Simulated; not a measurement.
# YTl under pressure

Method: DFT PBE, scalar-relativistic, plane waves, PAW. Run with 420 eV cutoff, 12×12×12 k-mesh, Gaussian smearing of 0.10 eV, no spin polarisation.

Starting point, cell and atoms relaxed:

```
CELL_PARAMETERS angstrom
3.80259 0.00000 0.00000
0.00000 3.80259 0.00000
0.00000 0.00000 3.80259
ATOMIC_POSITIONS crystal
Y 0.50000 0.50000 0.50000
Tl 0.00000 0.00000 0.00000
```

Cell and atoms are relaxed at each pressure within the symmetry of the start, at zero temperature, so transitions that lower the symmetry aren't seen. The k-mesh given is that at zero pressure and may differ at others.

Spin–orbit coupling is left out, which can shift energies with elements as heavy as these.

Question: Give the structure at 40 GPa.

Answer:
```
CELL_PARAMETERS angstrom
3.39915 0.00000 0.00000
0.00000 3.39915 0.00000
0.00000 0.00000 3.39915
ATOMIC_POSITIONS crystal
Y 0.50000 0.50000 0.50000
Tl 0.00000 0.00000 0.00000
```
Symmetry: Pm-3m, No. 221, cubic system. The conventional cell has a = 3.399 Å, b = 3.399 Å, c = 3.399 Å, α = 90.00°, β = 90.00°, γ = 90.00°. Y (site symmetry m-3m) has 8 Tl at 2.94 Å as nearest neighbours. Tl (site symmetry m-3m) has 8 Y at 2.94 Å as nearest neighbours.

Run times: 7 of the runs behind this (inputs of 2 atoms) took 10 to 23 s of wall time each (median 13 s), on one thread of Arm Neoverse V1 (where recorded). Among them: PBE cell relaxation, 23 s. Some hosts were shared with other jobs. The program was a development build.
